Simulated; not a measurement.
Method: DFT PBE, scalar-relativistic, plane waves, PAW. All cells share a 420 eV cutoff and Γ-centred k meshes spaced at most 0.3 Å⁻¹ (0.19 for metals, 2π included).

These are static lattice energies at zero pressure. Only the structures computed here compete, so a lower one can exist. For metals, differences of a few meV/atom aren't resolved. Spin–orbit coupling is left out. No run is spin-polarised.

5 distinct structures were compared, and only named types are asked about.

Question: Which is lower for TaGe2, the MoSi2 (C11b) or the cubic Laves (C15) structure, and by how much?

Answer: The MoSi2 (C11b) structure, by 798 meV/atom. It takes 16.5 Å³/atom against 17.5.

Timing: 7 of the runs behind this (PBE cell relaxation) took 32 s to 6.6 min of wall time each (median 3.9 min), on 1 to 4 threads of Arm Neoverse V1 or Intel Xeon Platinum 8581C (Emerald Rapids), where recorded. Some shared hosts; development build.
